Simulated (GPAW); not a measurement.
# CaF2 (Fluorite) (Fm-3m) in GPAW: a series of runs

One crystal, CaF2 (Fluorite), is run at these levels: PW91+D4, vdW-DF-cx; tasks: equation of state, band structure.

Everything below comes from runs of GPAW 26.7.0. Logs are shortened: lines on timing, memory, paths and dates and some standing lists are left out, and cuts for length are marked. The log counts tension as positive stress, the text compression.

### Step 1. Starting point

The structure is cubic, space group Fm-3m (No. 225). The conventional cell has a = 5.462 Å, b = 5.462 Å, c = 5.462 Å, α = 90.00°, β = 90.00°, γ = 90.00°. Around Ca (site symmetry m-3m) lie 8 F at 2.37 Å. F (site symmetry -43m) has 4 Ca at 2.37 Å as nearest neighbours.

### Step 2. Equation of state, PW91+D4

run.py

```python
from ase.calculators.mixing import SumCalculator
from ase.eos import EquationOfState
from ase.io import Trajectory, read
from ase.units import GPa
from dftd4.ase import DFTD4
from gpaw import GPAW, PW, setup_paths

setup_paths.insert(0, '.')

atoms = read('CaF2.xyz')

traj = Trajectory('eos.traj', 'w')
volumes, energies = [], []
for x in [0.94, 0.96, 0.98, 1.0, 1.02, 1.04, 1.06]:
    a = atoms.copy()
    a.set_cell(atoms.cell * x**(1 / 3), scale_atoms=True)
    calc = GPAW(mode=PW(800),
                xc='GGA_X_PW91+GGA_C_PW91',
                kpts={'size': (7, 7, 7), 'gamma': True},
                occupations={'name': 'fermi-dirac', 'width': 0.05},
                nbands=22,
                convergence={'density': 1e-05, 'energy': 1e-05},
                maxiter=150,
                txt=f'eos-{x:.2f}.txt')
    a.calc = SumCalculator([calc, DFTD4(method='pw91')])
    energies.append(a.get_potential_energy())
    volumes.append(a.get_volume())
    p = -a.get_stress()[:3].mean() / GPa
    calc.write(f'eos-{x:.2f}.gpw')
    traj.write(a)
    print(f'{x:.2f} {volumes[-1]:10.4f} A^3 {energies[-1]:14.6f} eV {p:9.3f} GPa', flush=True)

v0, e0, B = EquationOfState(volumes, energies, eos='birchmurnaghan').fit()
print(f'V0 = {v0:.4f} A^3, E0 = {e0:.6f} eV, B0 = {B / GPa:.2f} GPa')
```

CaF2.xyz

```xyz
3
Lattice="0.0000000000 2.7310000000 2.7310000000 2.7310000000 0.0000000000 2.7310000000 2.7310000000 2.7310000000 0.0000000000" Properties=species:S:1:pos:R:3 pbc="T T T"
Ca     0.0000000000      0.0000000000      0.0000000000
F      4.0965000000      4.0965000000      4.0965000000
F      1.3655000000      1.3655000000      1.3655000000
```

Potentials or basis: PAW data sets generated in the run's folder for this functional, pw.

Launch:

```bash
$ gpaw-setup -f GGA_X_PW91+GGA_C_PW91 Ca F
$ OMP_NUM_THREADS=1 python run.py
```

The log of the run:

```text
__  _  _
 | _ |_)|_||  |
 |__||  | ||/\| - 26.7.0

Input parameters:
  mode=PW(ecut=800.0),
  convergence={'density': 1e-05, 'energy': 1e-05},
  kpts=MonkhorstPack(size=(7, 7, 7), gamma=True),
  maxiter=150,
  nbands=22,
  occupations=Occupations(name='fermi-dirac', width=0.05),
  xc=XC(name='GGA_X_PW91+GGA_C_PW91')

Diagonalizing LCAO Hamiltonian
Converting LCAO to pw mode

                    F

           F

       Ca

Atoms  # Å, Bohr magnetons
|   | symbol |        x |        y |        z |    initial magnetic moments |
|---|--------|----------|----------|----------|-----------------------------|
| 0 |     Ca | 0.000000 | 0.000000 | 0.000000 | ( 0.0000,  0.0000,  0.0000) |
| 1 |      F | 4.012874 | 4.012874 | 4.012874 | ( 0.0000,  0.0000,  0.0000) |
| 2 |      F | 1.337625 | 1.337625 | 1.337625 | ( 0.0000,  0.0000,  0.0000) |

Unit cell  # Å
| periodic |        x |        y |        z |  lengths |    angles |
|----------|----------|----------|----------|----------|-----------|
|      yes | 0.000000 | 2.675250 | 2.675250 | 3.783374 | 60.000000 |
|      yes | 2.675250 | 0.000000 | 2.675250 | 3.783374 | 60.000000 |
|      yes | 2.675250 | 2.675250 | 0.000000 | 3.783374 | 60.000000 |

Number of symmetries: 48
Symmetry operations  # r_c * U_cc + t_c -> r_c
|    | kind |            matrix            |
|----|------|------------------------------|
|  0 |  σ   |  1, 0, 0,  1, 0,-1,  1,-1, 0 |
|  1 |  C2  |  1, 0, 0,  1,-1, 0,  1, 0,-1 |
|  2 |  E   |  1, 0, 0,  0, 1, 0,  0, 0, 1 |
|  3 |  σ   |  1, 0, 0,  0, 0, 1,  0, 1, 0 |
|  4 |  C4  |  1, 0,-1,  1, 0, 0,  1,-1, 0 |
|  5 |  S6  |  1, 0,-1,  1,-1, 0,  1, 0, 0 |
|  6 |  σ   |  1, 0,-1,  0, 1,-1,  0, 0,-1 |
|  7 |  C3  |  1, 0,-1,  0, 0,-1,  0, 1,-1 |
|  8 |  S6  |  1,-1, 0,  1, 0, 0,  1, 0,-1 |
|  9 |  C4  |  1,-1, 0,  1, 0,-1,  1, 0, 0 |
| 10 |  C3  |  1,-1, 0,  0,-1, 1,  0,-1, 0 |
| 11 |  σ   |  1,-1, 0,  0,-1, 0,  0,-1, 1 |
| 12 |  σ   |  0, 1, 0,  1, 0, 0,  0, 0, 1 |
| 13 |  C4  |  0, 1, 0,  0, 1,-1, -1, 1, 0 |
| 14 |  C3  |  0, 1, 0,  0, 0, 1,  1, 0, 0 |
| 15 |  S6  |  0, 1, 0, -1, 1, 0,  0, 1,-1 |
| 16 |  C2  |  0, 1,-1,  1, 0,-1,  0, 0,-1 |
| 17 |  σ   |  0, 1,-1,  0, 1, 0, -1, 1, 0 |
| 18 |  S4  |  0, 1,-1,  0, 0,-1,  1, 0,-1 |
| 19 |  C4  |  0, 1,-1, -1, 1, 0,  0, 1, 0 |
| 20 |  C3  |  0, 0, 1,  1, 0, 0,  0, 1, 0 |
| 21 |  σ   |  0, 0, 1,  0, 1, 0,  1, 0, 0 |
| 22 |  S6  |  0, 0, 1,  0,-1, 1, -1, 0, 1 |
| 23 |  C4  |  0, 0, 1, -1, 0, 1,  0,-1, 1 |
| 24 |  S4  |  0, 0,-1,  1, 0,-1,  0, 1,-1 |
| 25 |  C3  |  0, 0,-1,  0, 1,-1,  1, 0,-1 |
| 26 |  C2  |  0, 0,-1,  0,-1, 0, -1, 0, 0 |
| 27 |  S6  |  0, 0,-1, -1, 0, 0,  0,-1, 0 |
| 28 |  S4  |  0,-1, 1,  1,-1, 0,  0,-1, 0 |
| 29 |  C4  |  0,-1, 1,  0, 0, 1, -1, 0, 1 |
| 30 |  C2  |  0,-1, 1,  0,-1, 0,  1,-1, 0 |
| 31 |  σ   |  0,-1, 1, -1, 0, 1,  0, 0, 1 |
| 32 |  C3  |  0,-1, 0,  1,-1, 0,  0,-1, 1 |
| 33 |  S6  |  0,-1, 0,  0, 0,-1, -1, 0, 0 |
| 34 |  S4  |  0,-1, 0,  0,-1, 1,  1,-1, 0 |
| 35 |  C2  |  0,-1, 0, -1, 0, 0,  0, 0,-1 |
| 36 |  C2  | -1, 1, 0,  0, 1, 0,  0, 1,-1 |
| 37 |  S6  | -1, 1, 0,  0, 1,-1,  0, 1, 0 |
| 38 |  S4  | -1, 1, 0, -1, 0, 1, -1, 0, 0 |
| 39 |  C3  | -1, 1, 0, -1, 0, 0, -1, 0, 1 |
| 40 |  S6  | -1, 0, 1,  0, 0, 1,  0,-1, 1 |
| 41 |  C2  | -1, 0, 1,  0,-1, 1,  0, 0, 1 |
| 42 |  C3  | -1, 0, 1, -1, 1, 0, -1, 0, 0 |
| 43 |  S4  | -1, 0, 1, -1, 0, 0, -1, 1, 0 |
| 44 |  C2  | -1, 0, 0,  0, 0,-1,  0,-1, 0 |
| 45 |  i   | -1, 0, 0,  0,-1, 0,  0, 0,-1 |
| 46 |  σ   | -1, 0, 0, -1, 1, 0, -1, 0, 1 |
| 47 |  C2  | -1, 0, 0, -1, 0, 1, -1, 1, 0 |

BZ-sampling:
  Number of BZ points: 343
  Number of IBZ points: 20

  Monkhorst-Pack size: [7, 7, 7]
  Monkhorst-Pack shift: [0, 0, 0]

K-points  # in reciprocal-cell coordinates
|     |                                coordinates |     weight |
|-----|--------------------------------------------|------------|
|   0 | (  0.00000000,   0.00000000,   0.00000000) | 0.00291545 |
|   1 | (  0.14285714,   0.14285714,   0.00000000) | 0.01749271 |
|   2 | (  0.14285714,   0.14285714,   0.14285714) | 0.02332362 |
|   3 | (  0.28571429,   0.14285714,   0.14285714) | 0.03498542 |
|   4 | (  0.28571429,   0.28571429,   0.00000000) | 0.01749271 |
|   5 | (  0.28571429,   0.28571429,   0.14285714) | 0.06997085 |
|   6 | (  0.28571429,   0.28571429,   0.28571429) | 0.02332362 |
|   7 | (  0.42857143,  -0.28571429,  -0.28571429) | 0.03498542 |
|   8 | (  0.42857143,   0.28571429,  -0.42857143) | 0.13994169 |
|   9 | (  0.42857143,   0.28571429,  -0.28571429) | 0.06997085 |
| ... |                                            |            |
|  19 | (  0.42857143,   0.42857143,   0.42857143) | 0.02332362 |

Plane wave coefficients: 1992
Cutoff: 800.0 eV

Spin-components: 1 (collinear spins)
Bands:           22
Projectors:      15
Spin-degeneracy: 2
Datatype:        complex128

Parallelization:
  kpt:    1
  domain: 1
  band:   1

Density:
  Valence electrons: 24.0
  Components: 1
  Grid points: [25 25 25]
  Charge: 0.0  # |e|

Potential:
  Grid points: [25 25 25]

species:
  Ca:
    name:    Calcium
    Z:       20.0
    valence: 10
    core:    10
    charge:  0.0  # [|e|]
    compensation charges:
      type: gauss
      rc: 0.37  # [Å]
      lmax: 2
    cutoffs:
      filter: 2.10  # [Å]
      core: 1.17  # [Å]
    projectors
    | kind |    occ | energy [eV] | rcut [Å] |
    |------|--------|-------------|----------|
    |   3s |  2.000 |     -47.117 |    1.175 |
    |   4s |  2.000 |      -3.797 |    1.175 |
    |   3p |  6.000 |     -28.065 |    1.154 |
    |    p |        |      -0.853 |    1.154 |
    |    d |        |       0.000 |    0.937 |

    Using partial waves for Ca as LCAO basis

  F:
    name:    Fluorine
    Z:       9.0
    valence: 7
    core:    2
    charge:  0.0  # [|e|]
    compensation charges:
      type: gauss
      rc: 0.20  # [Å]
      lmax: 2
    cutoffs:
      filter: 1.14  # [Å]
      core: 0.74  # [Å]
    projectors
    | kind |    occ | energy [eV] | rcut [Å] |
    |------|--------|-------------|----------|
    |   2s |  2.000 |     -29.944 |    0.635 |
    |   2p |  5.000 |     -11.201 |    0.635 |
    |    s |        |      -2.733 |    0.635 |
    |    p |        |      16.010 |    0.635 |
    |    d |        |       0.000 |    0.635 |

    Using partial waves for F as LCAO basis

Reference energy: -23948.732089  # eV

eigensolver:
  PPCG
  Converge bands: occupied
  niter=2

density mixing:
  MSR1-Mixer
  Pratt-step length: 0.05
  Maximum mixing coefficient: 0.75
  Old densities: 10
  SVD Regularization: 0.005
  Good broyden scale: 1.0
  Trust region scale: 1.0
  Backstep threshold: 4.0
  History deletion threshold: 6.0
  Fourier metric: weight=20.0, sigma=0.015

occupation numbers:
  Fermi-Dirac:
    width: 0.0500  # eV

poisson solver:
  ecut: 6400.0  # eV

xc functional:
  name: GGA_X_PW91+GGA_C_PW91 with 2 nearest neighbor stencil

convergence criteria:
- Maximum integral of absolute [dens]ity change: 1e-05 electrons / valence electron
- Maximum [total energy] change in last 3 cyles: 1e-05 eV / valence electron
- Maximum integral of absolute [eigenst]ate change: 4e-08 eV^2 / valence electron
maximum number of iterations: 150

SCF iterations
|iter     | |      energy | eigst |  dens |
|---------|-|-------------|-------|-------|
|iter:   1| |  -18.268488 | -0.07 |       |
|iter:   2| |  -18.052336 | -2.20 | -1.13 |
|iter:   3| |  -17.438197 | -0.71 | -1.17 |
|iter:   4| |  -17.452019 | -2.93 | -1.62 |
|iter:   5| |  -17.466310 | -3.39 | -1.92 |
|iter:   6| |  -17.466499 | -5.35 | -3.05 |
|iter:   7| |  -17.466541c| -5.83 | -3.43 |
|iter:   8| |  -17.466541c| -8.27c| -4.64 |
|iter:   9| |  -17.466541c| -7.50c| -5.02c|

Converged in 9 steps
Energy contributions relative to reference atoms: (reference = -23948.732089)

Energy contributions:
  Kinetic:          25.388425
  Coulomb:         -22.352473
  Zero:             -0.504574
  External:          0.000000
  Xc:              -19.997919
  Entropy:          -0.000000
  Spinorbit:         0.000000
  ----------------------------
  Free energy:     -17.466541
  Extrapolated:    -17.466541

dipole moment: (-17.636015, -17.636015, -17.636015)  # |e|*Ang

Fermi level: 3.852
Eigenvalues  # (at kpt = [0.000, 0.000, 0.000])
| band index |      eig [eV] | occ [0-2] |
|------------|---------------|-----------|
|          0 |       -34.375 |     2.000 |
|        ... |               |           |
|          4 |       -15.362 |     2.000 |
|          5 |       -15.362 |     2.000 |
|          6 |        -0.958 |     2.000 |
|          7 |        -0.958 |     2.000 |
|          8 |        -0.958 |     2.000 |
|          9 |         1.065 |     2.000 |
[... 8 lines left out ...]
|         18 |        18.810 |     0.000 |
|         19 |        18.810 |     0.000 |
|        ... |               |           |
|         21 |        25.180 |     0.000 |

Gap: 7.729 eV
Transition (v -> c):
  (s=0, k=15, n=11, [0.43, 0.43, -0.14]) -> (s=0, k=0, n=12, [0.00, 0.00, 0.00])
Direct/indirect transitions are different
Direct gap: 7.964 eV
Transition at: (s=0, k=0, n=11, [0.00, 0.00, 0.00])

Stress tensor  # eV/Ang^3
|         x |         y |         z |
|-----------|-----------|-----------|
| -0.040644 |  0.000000 |  0.000000 |
|  0.000000 | -0.040644 |  0.000000 |
|  0.000000 |  0.000000 | -0.040644 |

# Writing to eos-0.94.gpw (mode='')
```

Wall time 1.9 min (1 thread of Arm Neoverse V2, shared host); peak memory 0.27 GiB.

What came out:

* Equilibrium volume: 13.74 Å³/atom
* Bulk modulus: 81 GPa
* Pressure derivative of the bulk modulus: 4.2 (rough: it moves with the points fitted)

Energy against volume, from the lowest point:
```
volume (Å³/atom)  energy (meV/atom)
          12.764              19.77
          13.036               9.75
          13.308               3.43
          13.579               0.37
          13.851               0.00
          14.122               2.18
          14.394               7.00
```

### Step 3. Band structure, vdW-DF-cx

run.py

```python
from ase.dft.bandgap import bandgap
from ase.io import write
from ase.spacegroup import crystal
from gpaw import GPAW, PW

# Ca 4a
# F 8c
atoms = crystal(['Ca', 'F'],
                basis=[[0.0, 0.0, 0.0],
                       [0.25, 0.25, 0.75]],
                spacegroup=225, setting=1,  # Fm-3m
                cellpar=[5.462, 5.462, 5.462, 90.0, 90.0, 90.0],
                primitive_cell=True)

calc = GPAW(mode=PW(800),
            xc={'name': 'vdW-DF-cx', 'backend': 'libvdwxc'},
            kpts={'size': (7, 7, 7), 'gamma': True},
            occupations={'name': 'fermi-dirac', 'width': 0.05},
            nbands=22,
            convergence={'density': 1e-05, 'energy': 1e-05},
            maxiter=150,
            txt='gpaw.txt')
atoms.calc = calc
energy = atoms.get_potential_energy()
forces = atoms.get_forces()
calc.write('gs.gpw')
write('result.traj', atoms)
print(f'Energy: {energy:.6f} eV')
print('Forces (eV/A):')
print(forces.round(4))
print('Fermi level:', round(calc.get_fermi_level(), 4), 'eV')
print(f'Gap: {bandgap(calc)[0]:.4f} eV, direct: {bandgap(calc, direct=True)[0]:.4f} eV')

path = atoms.cell.bandpath('GXWKGLUWLK,UX', npoints=60, eps=1e-4)
bs_calc = calc.fixed_density(kpts=path, symmetry='off', nbands=34,
                             convergence={'bands': 'CBM+6.0', 'eigenstates': 1e-6}, txt='bands.txt')
bs = bs_calc.band_structure()
bs.write('bs.json')
print(f'Gap on the path: {bandgap(bs_calc)[0]:.4f} eV')
```

Potentials or basis: GPAW PAW data sets (gpaw-data 1.2.1), pw.

Launch:

```bash
$ OMP_NUM_THREADS=1 python run.py
```

It took 54 s on 1 thread of Arm Neoverse V2, shared host; peak memory 0.32 GiB.

The run converged. Its results:

```
Free energy             : 2.7457 eV
Band gap on the k mesh  : 7.40 eV, indirect (least direct gap 7.63 eV)
Band gap along the path : 7.37 eV, indirect (least direct gap 7.63 eV)
```

Levels at the corners of the path, in eV from the valence-band top:
```tsv
point	band 9	band 10	band 11	band 12	band 13	band 14	band 15	band 16
Γ	-2.09	-0.26	-0.26	-0.26	7.37	9.19	9.19	11.19
X	-1.66	-0.35	-0.35	0.00	8.17	9.53	10.08	10.83
W	-1.04	-1.04	-0.27	-0.09	8.49	9.76	9.93	9.93
K	-1.51	-0.63	-0.44	-0.09	8.42	9.72	9.82	10.32
Γ	-2.09	-0.26	-0.26	-0.26	7.37	9.19	9.19	11.19
L	-1.28	-1.24	-0.84	-0.84	9.40	9.40	9.76	10.77
U	-1.51	-0.63	-0.44	-0.09	8.42	9.72	9.82	10.32
W	-1.04	-1.04	-0.27	-0.09	8.49	9.76	9.93	9.93
L	-1.28	-1.24	-0.84	-0.84	9.40	9.40	9.76	10.77
K	-1.51	-0.63	-0.44	-0.09	8.42	9.72	9.82	10.32
U	-1.51	-0.63	-0.44	-0.09	8.42	9.72	9.82	10.32
X	-1.66	-0.35	-0.35	0.00	8.17	9.53	10.08	10.83
```

Caveat: the PAW data sets were made with another functional, which shifts forces and pressure a little.
